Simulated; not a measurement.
# Structure relaxation of P2S5

Method: DFT PBE, scalar-relativistic, plane waves, PAW. Cutoff 420 eV, Γ-centred k mesh, Gaussian smearing, no spin polarisation in the final step.

This is the end of a relaxation of cell and atoms.

```
P S
1.0
     9.99226    0.00000    0.00000
    -3.34053    9.57561    0.00000
    -1.03738   -1.13751   10.08129
P S
8 20
Direct
  0.22624 0.09051 0.76782
  0.77376 0.90949 0.23218
  0.91886 0.18026 0.75939
  0.08114 0.81974 0.24061
  0.23368 0.41828 0.68515
  0.76632 0.58172 0.31485
  0.20317 0.33938 0.00861
  0.79683 0.66062 0.99139
  0.29807 0.93860 0.73354
  0.70193 0.06140 0.26646
  0.00001 0.01406 0.72273
  0.99999 0.98594 0.27727
  0.31436 0.25194 0.64787
  0.68564 0.74806 0.35213
  0.28369 0.17290 0.97088
  0.71631 0.82710 0.02912
  0.71355 0.10990 0.71895
  0.28645 0.89010 0.28105
  0.00766 0.34125 0.63923
  0.99234 0.65875 0.36077
  0.97709 0.26247 0.96243
  0.02291 0.73753 0.03757
  0.31338 0.56503 0.57637
  0.68662 0.43497 0.42363
  0.29131 0.50039 0.88819
  0.70869 0.49961 0.11181
  0.25502 0.41368 0.19292
  0.74498 0.58632 0.80708
```

Formation energies are uncorrected and refer to the elements' standard structures at the same level.

Question: What space group does it have?

Answer: P-1 (No. 2). Conventional cell: a = 9.992 Å, b = 10.142 Å, c = 10.198 Å, α = 94.1°, β = 95.8°, γ = 109.2°. P on Wyckoff site i (2 atoms of the primitive cell) is coordinated by 1 S at 1.93 Å and 3 S at 2.12 Å; around P on Wyckoff site i (2 atoms of the primitive cell) lie 1 S at 1.93 Å and 3 S at 2.12 Å; P on Wyckoff site i (2 atoms of the primitive cell) has 1 S at 1.93 Å and 3 S at 2.12 Å; P on Wyckoff site i (2 atoms of the primitive cell) is coordinated by 1 S at 1.93 Å and 3 S at 2.12 Å.

Question: How far does it lie from the elements in energy?

Answer: -0.175 eV/atom.

Question: Is it a metal?

Answer: No, the gap on the 4×4×4 mesh is 2.64 eV.

The final run used a 4×4×4 mesh on its 28-atom cell and 0.02 eV smearing. Weakly bound directions are ill-defined at this level, which has no dispersion term.

Cost: 3 runs of about 100 core-minutes in all, on Intel Xeon 6975P-C (Granite Rapids) (shared hosts).